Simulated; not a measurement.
**ThSb: pressure against volume**

Aim: scale the cell of ThSb up and down at fixed shape and fractional positions, and get the equilibrium volume and bulk modulus with LAPW, PAW and all-electron datasets made for the crystal.

Program: an electronic-structure code. Level of theory: DFT PBE, scalar-relativistic. These are calculated values, not measurements.

### Step 1. The starting structure

The structure is cubic, space group Fm-3m (No. 225). Conventional cell: a = 6.318 Å, b = 6.318 Å, c = 6.318 Å, α = 90.00°, β = 90.00°, γ = 90.00°. Th (site symmetry m-3m) has 6 Sb at 3.16 Å as nearest neighbours. Sb (site symmetry m-3m) has 6 Th at 3.16 Å as nearest neighbours.

As a file:

```
CELL_PARAMETERS angstrom
0.00000 3.15900 3.15900
3.15900 0.00000 3.15900
3.15900 3.15900 0.00000
ATOMIC_POSITIONS crystal
Th 0.00000 0.00000 0.00000
Sb 0.50000 0.50000 0.50000
```

Structure: COD 9008745, as refined from experiment and not relaxed.

Atoms are numbered in the order of the input: Th1, Sb2.

### Step 2. Volume × 0.96, LAPW

input.yaml reads:

```yaml
crystal:
  lattice:
    - [0.0, 3.1163055771, 3.1163055771]
    - [3.1163055771, 0.0, 3.1163055771]
    - [3.1163055771, 3.1163055771, 0.0]
  atoms:
    - { symbol: Th, position: [0.0, 0.0, 0.0] }
    - { symbol: Sb, position: [0.5, 0.5, 0.5] }
kpoints:
  mp_grid: { grid: [9, 9, 9] }
scf:
  occupations: { method: fermi_dirac, width: 0.05 }
hamiltonian:
  xc: pbe
  pseudopotentials: { kind: all_electron, lapw: { basis_error: 0.0005 } }
output:
  forces: true
  stress: true
  eigenvalues: true
```

What it wrote, shortened:

```text
LAPW: plane waves up to 7.253 Å⁻¹, error target 5.0e-4 eV per atom; small_component_spin mean_spin; Sb in spheres of 1.578 Å, 23 of its electrons in bands, Dirac shells []; Th in spheres of 1.538 Å, 30 of its electrons in bands, Dirac shells []
[...]
Pseudopotentials: kind: all_electron
Pseudopotential: Th, LAPW, valence charge 30, Koelling and Harmon's equation, gaussian nucleus
Pseudopotential: Sb, LAPW, valence charge 23, Koelling and Harmon's equation, gaussian nucleus
Functional definition: PBE
[...]
Crystal: 2 atoms, lattice volume = 60.527 Å³
Basis set: ecut = 200.44943033859894 eV, 387 PW (Γ), exchange–correlation at level 2
Bands: 32, of which v1, the nominal top of the filled ones, is band 27 counted from 1 (26 counted from 0)
Symmetry: 48 space group operations
Space group: Fm-3m (ITA 225), of the structure as read, at distance tolerance 3.9e-5 Å
k-points: 35 of 729
[...]
SCF iter   1: F=—  HF=-895672.775959 eV  |F-HF|=—  |Δ(HF+E_count)|=         —  Δρ=1.39e-2  dr2=2.13e-1  ethr=4.03e-4  ⟨swp⟩=2.8  Hψ=7412  notcnv=0
[...]
the basis was enlarged: its passes take 177.1 KiB over the memory plan, 1 of 1 planned eigensolver slots
[...]
SCF iter   9: F=-895672.737301 eV  HF=-895672.737301 eV  |F-HF|=3.83e-8  |Δ(HF+E_count)|=   4.11e-8  Δρ=9.19e-6  dr2=3.13e-8  ethr=9.17e-10  ⟨swp⟩=3.0  Hψ=3524  notcnv=0
[...]
SCF converged after 9 iterations
Free energy (F): -895672.737301 eV
[...]
E sigma→0 (E₀):  -895672.732087 eV
Entropy (-TS):   -0.010427 eV (-5.213 meV/atom)
Fermi energy:    17.784697 eV
[...]
--- Forces (eV/Å), atoms counted from 1 ---
  atom   1  Th     0.00000000    -0.00000000     0.00000000
  atom   2  Sb     0.00000000    -0.00000000     0.00000000
[...]
--- Stress (GPa, compression-positive) ---
        6.070190       0.000000      -0.000000
        0.000000       6.070190       0.000000
       -0.000000       0.000000       6.070190
  P = ⅓ Tr σ = 6.0702 GPa (60.702 kbar)
--- Band table (eV; the first three rows and the last of 35) ---
[...]
```

Run time: 14 s. Hardware: 1 thread, shared host.

In short: pressure 6.07 GPa; no gap.

### Step 3. Volume × 0.96, PAW

Changes to input.yaml since step 2:

```diff
@@ -14,3 +14,3 @@
   xc: pbe
-  pseudopotentials: { kind: all_electron, lapw: { basis_error: 0.0005 } }
+  pseudopotentials: { kind: paw }
 output:
@@ -19 +19,2 @@
   eigenvalues: true
+  efg: { contact_densities: true }
```

What it wrote, shortened:

```text
Sb, Th: output.efg is read without spin–orbit coupling, which moves field gradients at and beside such atoms by some per cent and up to a factor of two; PAW files take it under magnetization.noncollinear and magnetization.spin_orbit
[...]
Pseudopotentials: kind: paw
Pseudopotential: Th, paw, valence charge 12, recommended cutoff 420 eV (normal)
Pseudopotential: Sb, paw, valence charge 15, recommended cutoff 420 eV (normal)
[... 1 set-up line as earlier in the session ...]
[...]
Crystal: 2 atoms, lattice volume = 60.527 Å³
Basis set: ecut = 420 eV, 1243 PW (Γ), exchange–correlation on 60×60×60 points (8 copies of the dense FFT grid, shifted against one another)
Bands: 18, of which v1, the nominal top of the filled ones, is band 14 counted from 1 (13 counted from 0)
[... 2 set-up lines as earlier in the session ...]
k-points: 35 of 729
[...]
  atom   1  Th    -0.00000000     0.00000000     0.00000000
  atom   2  Sb     0.00000000    -0.00000000     0.00000000
[...]
--- Stress (GPa, compression-positive) ---
        6.025324       0.000000       0.000000
        0.000000       6.025324       0.000000
        0.000000       0.000000       6.025324
  P = ⅓ Tr σ = 6.0253 GPa (60.253 kbar)
--- PAW observables at the nuclei: V_zz in 10²¹ V/m², potentials from the cell's mean, atoms counted from 1 ---
  atom   1  Th V_zz =    +0.000000   η = 0.0000   by run symmetry: forbidden
            electrostatic potential = -20418.601881 V   contact ρ = 31074640.846997 e/Å³
  atom   2  Sb V_zz =    +0.000000   η = 0.0000   by run symmetry: forbidden
            electrostatic potential = -8415.770230 V   contact ρ = 1350052.568894 e/Å³
--- Band table (eV; the first three rows and the last of 35) ---
  k-point 0: bands = ["-26.4194", "-15.0117", "-15.0117", "-14.9605", "-14.9605", "-14.9605", "-4.2576", "-4.2576", "-4.2576", "3.0331", "12.4392", "12.4392", "12.4392", "13.5987", "13.5987", "13.5987", "14.5755", "14.5954"]
[...]
```

Wall time 5.2 s (1 thread, shared host).

This run gives: pressure 6.03 GPa; no gap.

### Step 4. Volume × 0.96, crystal datasets

Changes to input.yaml since step 3:

```diff
@@ -14,3 +14,3 @@
   xc: pbe
-  pseudopotentials: { kind: paw }
+  pseudopotentials: { kind: all_electron, datasets: crystal }
 output:
```

What it wrote, shortened:

```text
[...]
Sb, Th: output.efg is read without spin–orbit coupling, which moves field gradients at and beside such atoms by some per cent and up to a factor of two; PAW files take it under magnetization.noncollinear and magnetization.spin_orbit
[...]
[... 1 set-up line as earlier in the session ...]
Pseudopotential: Th, paw, valence charge 12, recommended cutoff 280 eV (normal), Koelling and Harmon's equation, gaussian nucleus
Pseudopotential: Sb, paw, valence charge 15, recommended cutoff 280 eV (normal), Koelling and Harmon's equation, gaussian nucleus
[... 1 set-up line as earlier in the session ...]
[...]
Crystal: 2 atoms, lattice volume = 60.527 Å³
Basis set: ecut = 280 eV, 645 PW (Γ), exchange–correlation on 50×50×50 points (8 copies of the dense FFT grid, shifted against one another)
Bands: 18, of which v1, the nominal top of the filled ones, is band 14 counted from 1 (13 counted from 0)
[...]
  atom   1  Th    -0.00000000     0.00000000     0.00000000
  atom   2  Sb     0.00000000     0.00000000     0.00000000
[...]
--- Stress (GPa, compression-positive) ---
        6.068705      -0.000000       0.000000
        0.000000       6.068705       0.000000
       -0.000000       0.000000       6.068705
  P = ⅓ Tr σ = 6.0687 GPa (60.687 kbar)
--- PAW observables at the nuclei: V_zz in 10²¹ V/m², potentials from the cell's mean, atoms counted from 1 ---
  atom   1  Th V_zz =    -0.000000   η = 0.0000   by run symmetry: forbidden
            electrostatic potential = -20418.734262 V   contact ρ = 31047103.412578 e/Å³
  atom   2  Sb V_zz =    +0.000000   η = 0.0000   by run symmetry: forbidden
            electrostatic potential = -8415.675379 V   contact ρ = 1349937.643293 e/Å³
--- Band table (eV; the first three rows and the last of 35) ---
  k-point 0: bands = ["-22.2336", "-10.8395", "-10.8395", "-10.7888", "-10.7888", "-10.7888", "-0.0755", "-0.0755", "-0.0755", "7.2128", "16.6202", "16.6202", "16.6202", "17.7779", "17.7779", "17.7779", "18.7601"]
[...]
```

Run time: 8.8 s. Hardware: 1 thread, shared host.

This run gives: pressure 6.07 GPa; no gap.

### Step 5. Volume × 0.98, LAPW

input.yaml reads:

```yaml
crystal:
  lattice:
    - [0.0, 3.1377980189, 3.1377980189]
    - [3.1377980189, 0.0, 3.1377980189]
    - [3.1377980189, 3.1377980189, 0.0]
  atoms:
    - { symbol: Th, position: [0.0, 0.0, 0.0] }
    - { symbol: Sb, position: [0.5, 0.5, 0.5] }
kpoints:
  mp_grid: { grid: [9, 9, 9] }
scf:
  occupations: { method: fermi_dirac, width: 0.05 }
hamiltonian:
  xc: pbe
  pseudopotentials: { kind: all_electron, lapw: { basis_error: 0.0005 } }
output:
  forces: true
  stress: true
  eigenvalues: true
```

What it wrote, shortened:

```text
LAPW: plane waves up to 7.187 Å⁻¹, error target 5.0e-4 eV per atom; small_component_spin mean_spin; Sb in spheres of 1.589 Å, 23 of its electrons in bands, Dirac shells []; Th in spheres of 1.549 Å, 30 of its electrons in bands, Dirac shells []
[...]
[... 4 set-up lines as earlier in the session ...]
[...]
Crystal: 2 atoms, lattice volume = 61.788 Å³
Basis set: ecut = 196.80046783288145 eV, 387 PW (Γ), exchange–correlation at level 2
Bands: 32, of which v1, the nominal top of the filled ones, is band 27 counted from 1 (26 counted from 0)
[... 1 set-up line as earlier in the session ...]
Space group: Fm-3m (ITA 225), of the structure as read, at distance tolerance 4.0e-5 Å
k-points: 35 of 729
[...]
SCF iter   1: F=—  HF=-895672.815999 eV  |F-HF|=—  |Δ(HF+E_count)|=         —  Δρ=1.40e-2  dr2=2.29e-1  ethr=4.32e-4  ⟨swp⟩=2.8  Hψ=7383  notcnv=0
[...]
the basis was enlarged: its passes take 177.1 KiB over the memory plan, 1 of 1 planned eigensolver slots
[...]
SCF iter   9: F=-895672.776739 eV  HF=-895672.776739 eV  |F-HF|=5.40e-8  |Δ(HF+E_count)|=   6.68e-8  Δρ=9.61e-6  dr2=3.20e-8  ethr=9.75e-10  ⟨swp⟩=3.0  Hψ=3546  notcnv=0
[...]
SCF converged after 9 iterations
Free energy (F): -895672.776739 eV
[...]
E sigma→0 (E₀):  -895672.771450 eV
Entropy (-TS):   -0.010579 eV (-5.290 meV/atom)
Fermi energy:    17.391277 eV
[...]
--- Forces (eV/Å), atoms counted from 1 ---
  atom   1  Th     0.00000000     0.00000000    -0.00000000
  atom   2  Sb     0.00000000    -0.00000000    -0.00000000
[...]
--- Stress (GPa, compression-positive) ---
        3.991678       0.000000      -0.000000
        0.000000       3.991678       0.000000
       -0.000000       0.000000       3.991678
  P = ⅓ Tr σ = 3.9917 GPa (39.917 kbar)
--- Band table (eV; the first three rows and the last of 35) ---
[...]
```

Wall time 14 s (1 thread, shared host).

Read from it: pressure 3.99 GPa; no gap.

### Step 6. Volume × 0.98, PAW

Changes to input.yaml since step 5:

```diff
@@ -14,3 +14,3 @@
   xc: pbe
-  pseudopotentials: { kind: all_electron, lapw: { basis_error: 0.0005 } }
+  pseudopotentials: { kind: paw }
 output:
@@ -19 +19,2 @@
   eigenvalues: true
+  efg: { contact_densities: true }
```

What it wrote, shortened:

```text
Sb, Th: output.efg is read without spin–orbit coupling, which moves field gradients at and beside such atoms by some per cent and up to a factor of two; PAW files take it under magnetization.noncollinear and magnetization.spin_orbit
[...]
[... 4 set-up lines as earlier in the session ...]
[...]
Crystal: 2 atoms, lattice volume = 61.788 Å³
Basis set: ecut = 420 eV, 1243 PW (Γ), exchange–correlation on 60×60×60 points (8 copies of the dense FFT grid, shifted against one another)
Bands: 18, of which v1, the nominal top of the filled ones, is band 14 counted from 1 (13 counted from 0)
[... 2 set-up lines as earlier in the session ...]
k-points: 35 of 729
[...]
  atom   1  Th    -0.00000000    -0.00000000     0.00000000
  atom   2  Sb     0.00000000     0.00000000     0.00000000
[...]
--- Stress (GPa, compression-positive) ---
        3.948543       0.000000      -0.000000
        0.000000       3.948543       0.000000
        0.000000       0.000000       3.948543
  P = ⅓ Tr σ = 3.9485 GPa (39.485 kbar)
--- PAW observables at the nuclei: V_zz in 10²¹ V/m², potentials from the cell's mean, atoms counted from 1 ---
  atom   1  Th V_zz =    -0.000000   η = 0.0000   by run symmetry: forbidden
            electrostatic potential = -20418.090944 V   contact ρ = 31074637.960507 e/Å³
  atom   2  Sb V_zz =    +0.000000   η = 0.0000   by run symmetry: forbidden
            electrostatic potential = -8415.350923 V   contact ρ = 1350052.368576 e/Å³
--- Band table (eV; the first three rows and the last of 35) ---
  k-point 0: bands = ["-26.8047", "-15.3199", "-15.3199", "-15.2715", "-15.2715", "-15.2715", "-4.6312", "-4.6312", "-4.6312", "2.7872", "12.1252", "12.1252", "12.1252", "13.2948", "13.2948", "13.2948", "14.2429", "14.2517"]
[...]
```

Run time: 5 s. Hardware: 1 thread, shared host.

In short: pressure 3.95 GPa; no gap.

(Continued in part 2 of 2.)
